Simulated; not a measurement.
Crystal: BaFeO3.

```
Ba Fe O
1.0
     4.02000    0.00000    0.00000
     0.00000    4.02000    0.00000
     0.00000    0.00000    4.02000
Ba Fe O
1 1 3
Direct
  0.00000 0.00000 0.00000
  0.50000 0.50000 0.50000
  0.50000 0.00000 0.50000
  0.00000 0.50000 0.50000
  0.50000 0.50000 0.00000
```

Base run:

| Item | Value |
| --- | --- |
| Program | unnamed code |
| Functional | LDA |
| Potentials or basis | built-in PAW |
| Cutoff | 420 eV (not typed: the program's choice for these potentials) |
| k mesh | 7 × 7 × 7 |
| Occupations | fermi-dirac, width 0.05 eV |
| Spin | collinear spin, ferromagnetic start |
| Starting moments | [0.0, 3.0, 0.0, 0.0, 0.0] μB |

Its results: band gap on the k mesh none (metal or under the smearing width); pressure -17.3 GPa; net moment 3.83 μB per cell; site moments Ba +0.01; Fe +2.91; O +0.20 μB.

The run is repeated on the same cell with these changes: functional from LDA to BLYP. What comes out?

Band gap on the k mesh none (metal or under the smearing width); pressure -0.6 GPa; net moment 3.84 μB per cell; site moments Ba +0.01; Fe +2.96; O +0.19 μB.

BLYP binds less tightly than LDA, so the same cell stands under more pressure.

Caveats: spin-orbit coupling is left out, which moves the levels of the heavy elements; a cell with one magnetic atom can't hold antiferromagnetic order, which such compounds often take; semilocal functionals often make such compounds metallic where correlation or magnetic order opens a gap, which also shifts bond lengths; the PAW data sets come from PBE, with cores solved anew for the run's functional, which leaves a small shift of forces and pressure; so large a pressure means that the cell lies far from this level's equilibrium, or that cutoff or potentials fall short (some runs).

Wall time of the runs with 5 atoms in the input: LDA band structure, 5.6 s on 2 threads of Intel Xeon 6975P-C (Granite Rapids); BLYP band structure, 8 s on 2 threads of Intel Xeon Platinum 8488C (Sapphire Rapids). Launch command: `dft run input.yaml --threads 2 --pin off --max-ram 5632MiB --backend cpu --events-out ev --progress --plain --runs-dir out`. Each time covers all that its run computed. The hosts were shared, so the times are rough. The program was a development build.
